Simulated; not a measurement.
# CsCrCl3: the cost of one run

Method: reference: DFT PBE, plane waves, PAW, scalar-relativistic, no spin polarisation.

### Step 1. Starting point

The structure is hexagonal, space group P6_3mc (No. 186). Conventional cell: a = 7.191 Å, b = 7.191 Å, c = 6.168 Å, α = 90.00°, β = 90.00°, γ = 120.00°. Cs (site symmetry 3m) has 12 Cl at 3.60 to 3.92 Å as nearest neighbours. Around Cr (site symmetry 3m) lie 6 Cl at 2.40 to 2.59 Å. Cl (site symmetry m) is surrounded by 2 Cr at 2.40 to 2.59 Å.

As a file:

```cif
data_structure
_symmetry_space_group_name_H-M 'P 1'
_symmetry_Int_Tables_number 1
_cell_length_a 7.1908
_cell_length_b 7.1908
_cell_length_c 6.1681
_cell_angle_alpha 90.000
_cell_angle_beta 90.000
_cell_angle_gamma 60.000
_cell_volume 276.21
loop_
_atom_site_label
_atom_site_type_symbol
_atom_site_fract_x
_atom_site_fract_y
_atom_site_fract_z
_atom_site_occupancy
Cs1 Cs 0.33330 0.33340 0.75000 1
Cs2 Cs 0.66660 0.66670 0.25000 1
Cr1 Cr 0.00000 0.00000 0.00140 1
Cr2 Cr 0.00000 0.00000 0.50140 1
Cl1 Cl 0.15720 0.68560 0.27720 1
Cl2 Cl 0.31440 0.84280 0.77720 1
Cl3 Cl 0.15720 0.15720 0.27720 1
Cl4 Cl 0.84280 0.31440 0.77720 1
Cl5 Cl 0.68560 0.15720 0.27720 1
Cl6 Cl 0.84280 0.84280 0.77720 1
```

### Step 2. The reference run

input.yaml reads:

```yaml
crystal:
  lattice:
    - [3.595393, 6.227403, 0.0]
    - [-3.595393, 6.227403, 0.0]
    - [0.0, 0.0, 6.168061]
  atoms:
    - { symbol: Cs, position: [0.3333, 0.3334, 0.75] }
    - { symbol: Cs, position: [0.6666, 0.6667, 0.25] }
    - { symbol: Cr, position: [0.0, 0.0, 0.0014] }
    - { symbol: Cr, position: [0.0, 0.0, 0.5014] }
    - { symbol: Cl, position: [0.1572, 0.6856, 0.2772] }
    - { symbol: Cl, position: [0.3144, 0.8428, 0.7772] }
    - { symbol: Cl, position: [0.1572, 0.1572, 0.2772] }
    - { symbol: Cl, position: [0.8428, 0.3144, 0.7772] }
    - { symbol: Cl, position: [0.6856, 0.1572, 0.2772] }
    - { symbol: Cl, position: [0.8428, 0.8428, 0.7772] }
  symmetry: { tolerance: 0.0003 }
kpoints:
  mp_grid: { grid: [3, 3, 3], shift: [0, 0, 0] }
magnetization:
  spin_polarized: false
scf:
  occupations: { method: fermi_dirac }
hamiltonian:
  pseudopotentials: { kind: paw }
  xc: pbe
basis:
  ecutwfc: 420
output:
  forces: true
  stress: true
  eigenvalues: true
```

The run is started by

```sh
$ dft run input.yaml --threads 1 --pin off --max-ram 2560MiB --backend cpu --events-out ev --progress --plain --runs-dir out
```

What time and memory should one allow on 1 thread of Arm Neoverse V1, shared host?

About 9.2 s, with a peak of 0.46 GiB.
